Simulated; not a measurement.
Collinear states of Mn₂Sn

The calculation used DFT PBE, scalar-relativistic, plane waves, PAW.

```cif
data_structure
_symmetry_space_group_name_H-M 'P 1'
_symmetry_Int_Tables_number 1
_cell_length_a 4.3800
_cell_length_b 4.3800
_cell_length_c 5.5000
_cell_angle_alpha 90.000
_cell_angle_beta 90.000
_cell_angle_gamma 120.000
_cell_volume 91.38
loop_
_atom_site_label
_atom_site_type_symbol
_atom_site_fract_x
_atom_site_fract_y
_atom_site_fract_z
_atom_site_occupancy
Mn1 Mn 0.00000 0.00000 0.00000 1
Mn2 Mn 0.00000 0.00000 0.50000 1
Mn3 Mn 0.33333 0.66667 0.75000 1
Mn4 Mn 0.66667 0.33333 0.25000 1
Sn1 Sn 0.33333 0.66667 0.25000 1
Sn2 Sn 0.66667 0.33333 0.75000 1
```

```json
{
  "plane-wave cutoff": "420 eV",
  "Γ-centred k-mesh": "12×12×8",
  "occupation rule": "Gaussian smearing, 0.1 eV",
  "list of starting moments (μB, in atom order)": "4 4 4 4 0 0",
  "check for lower electronic states after the SCF": "off"
}
```

Each order was relaxed in cell and atoms. Site moments are spin moments in atom-centred spheres that scale with the neighbour distance. The states are those that the runs reached from these starts; a lower one can exist. No antiferromagnetic start is among these.

Starts tried: no spin; ferromagnetic. Which state comes out lowest, and what are the moments?

The lowest state is ferromagnetic, reached from the start “ferromagnetic”, with site moments (μB) Mn +3.17 (×2), Mn +2.91 (×2), Sn -0.08 (×2).

```tsv
start	ends	energy above lowest (meV/atom)	site moments (μB)	gap on mesh (eV)	volume (Å³/atom)
no spin	non-magnetic	385	none over 0.05	metal	14.20
ferromagnetic	ferromagnetic	0.00	Mn +3.17 (×2), Mn +2.91 (×2), Sn -0.08 (×2)	metal	16.06
```

Cost: 2 runs of about 9 core-minutes in all, on Arm Neoverse V2 (shared hosts).